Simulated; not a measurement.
A sound run on Mn₃Si (Fm-3m), start Mn1↑ Mn2↓ Mn3↓ (DFT, LDA, all-electron LAPW, scalar-relativistic):

```yaml
crystal:
  lattice:
    - [0.0, 2.861, 2.861]
    - [2.861, 0.0, 2.861]
    - [2.861, 2.861, 0.0]
  atoms:
    - { symbol: Mn, position: [0.5, 0.5, 0.5], spin: 4.0 }
    - { symbol: Mn, position: [0.25, 0.25, 0.25], spin: -4.0 }
    - { symbol: Mn, position: [0.75, 0.75, 0.75], spin: -4.0 }
    - { symbol: Si, position: [0.0, 0.0, 0.0] }
magnetization:
  spin_polarized: true
kpoints:
  mp_grid: { grid: [10, 10, 10] }
scf:
  occupations: { method: fermi_dirac, width: 0.05 }
  lower_state_search: "off"
hamiltonian:
  xc: lda
  pseudopotentials: { kind: all_electron, lapw: { basis_error: 0.001 } }
output:
  forces: true
  stress: true
  eigenvalues: true
  populations: true
```

It converged in 22 iterations. Site moments (μB): Mn1 2.43, Mn2 -0.72, Mn3 -0.72, Si4 0.03. Cell moment 1.05 μB. Pressure -23.38 GPa.

The input is then changed, output keys apart:

```diff
-  mp_grid: { grid: [10, 10, 10] }
+  mp_grid: { grid: [8, 8, 8] }
+  convergence: { dr2_threshold: 1.0e-08 }
-  xc: lda
+  xc: pbe
```

**Question.** What does the program do with it?

**Answer.** The calculation finished and met its thresholds. Free energy -102477.9469 eV against -102278.2473 eV (not comparable, since the functional, the files or the filling changed), cell moment 1.01 μB, pressure -8.12 GPa. These settings were drawn wide on purpose, so the numbers show their effect and aren't offered as converged values.
```
Mn: projections on atomic orbitals take those of the free atom 1s2 2s2 2p6 3s2 3p6 3d5 4s2, of charge +0.00 (hamiltonian.pseudopotentials.projection_atoms)
Si: projections on atomic orbitals take those of the free atom 1s2 2s2 2p6 3s2 3p2, of charge +0.00 (hamiltonian.pseudopotentials.projection_atoms)
LAPW: plane waves up to 8.949 Å⁻¹, error target 1.0e-3 eV per atom; small_component_spin mean_spin; Si in spheres of 1.239 Å, 12 of its electrons in bands, Dirac shells []; Mn in spheres of 1.239 Å, 15 of its electrons in bands, Dirac shells [] (how accurate: hamiltonian.pseudopotentials.lapw.basis_error, Limitations)
Engine: dft
Pseudopotentials: kind: all_electron
Pseudopotential: Mn, LAPW, valence charge 15, lapw/all_electron/scalar/gaussian/Mn, Koelling and Harmon's equation, gaussian nucleus
Pseudopotential: Si, LAPW, valence charge 12, lapw/all_electron/scalar/gaussian/Si, Koelling and Harmon's equation, gaussian nucleus
Functional definition: PBE
  parameter kappa = 0.804
  parameter beta = 0.06672455060314922
  exchange = pbe_x(kappa = kappa, mu = beta*pi^2/3)
  correlation = pbe_c(beta = beta)
Crystal: 4 atoms, lattice volume = 46.836 Å³
Basis set: ecut = 305.13298015574986 eV, 537 PW (Γ), exchange–correlation at level 2
[...]
  P = ⅓ Tr σ = -8.1212 GPa (-81.212 kbar)
--- Band table (eV; the first three rows and the last of 58) ---
  k-point 0 ↑: bands = ["-115.9490", "-71.9949", "-71.9949", "-71.9949", "-62.5031", "-60.5170", "-60.4929", "-31.2617", "-31.2617", "-31.2617", "-29.3354", "-29.3354", "-29.3354", "-29.2408", "-29.2408", "-29.2408", "6.9426", "14.0992", "14.0992", "14.4007", "14.4007", "14.4007", "15.4216", "15.4216", "15.4216", "17.8559", "17.8559", "18.8067", "18.8067", "18.8067", "19.2646", "19.2646", "21.4050 …
  k-point 1 ↑: bands = ["-115.9490", "-71.9949", "-71.9949", "-71.9949", "-62.5028", "-60.5163", "-60.4939", "-31.2624", "-31.2624", "-31.2617", "-29.3315", "-29.3315", "-29.3296", "-29.2475", "-29.2440", "-29.2440", "7.1496", "13.8880", "13.8880", "14.0996", "14.7841", "14.7841", "15.3479", "15.4139", "15.4139", "17.8236", "17.8236", "18.5438", "18.6180", "18.6180", "19.2391", "19.2391", "21.5156 …
  k-point 2 ↑: bands = ["-115.9490", "-71.9949", "-71.9949", "-71.9949", "-62.5021", "-60.5141", "-60.4968", "-31.2642", "-31.2642", "-31.2619", "-29.3209", "-29.3209", "-29.3157", "-29.2637", "-29.2530", "-29.2530", "7.7369", "13.2663", "13.7301", "13.7301", "15.2126", "15.2877", "15.2877", "15.5266", "15.5266", "17.7306", "17.7306", "18.1670", "18.2408", "18.2408", "19.0581", "19.0581", "20.5115 …
  k-point 28 ↓: bands = ["-115.9327", "-71.9758", "-71.9758", "-71.9758", "-61.4002", "-61.4002", "-59.6088", "-30.2512", "-30.2254", "-30.1838", "-30.1838", "-30.1173", "-30.1173", "-28.4090", "-28.4090", "-28.3957", "9.6443", "12.8533", "12.8533", "14.0891", "15.0004", "15.9795", "15.9795", "16.2958", "16.4754", "16.4754", "16.9916", "17.2044", "18.9957", "18.9957", "19.1414", "19.1414", "19.545 …
--- Löwdin populations: 4 sites ---
  site symbol       q [e]    m [muB]
     0     Mn     24.4844     2.7852
     1     Mn     24.6880    -0.9182
     2     Mn     24.6880    -0.9182
     3     Si     14.5805     0.0719
  spilling = 0.006283 (of n_electrons = 89.000000)
```

Of two timed runs behind this (inputs of 4 atoms), the shorter took 49 s of wall time and the longer 70 s, on 2 threads of Arm Neoverse V1. Launch command: `dft run input.yaml --threads 2 --pin off --max-ram 6144MiB --backend cpu --events-out ev --progress --plain --runs-dir out`. The hosts were shared, and the program was a development build.
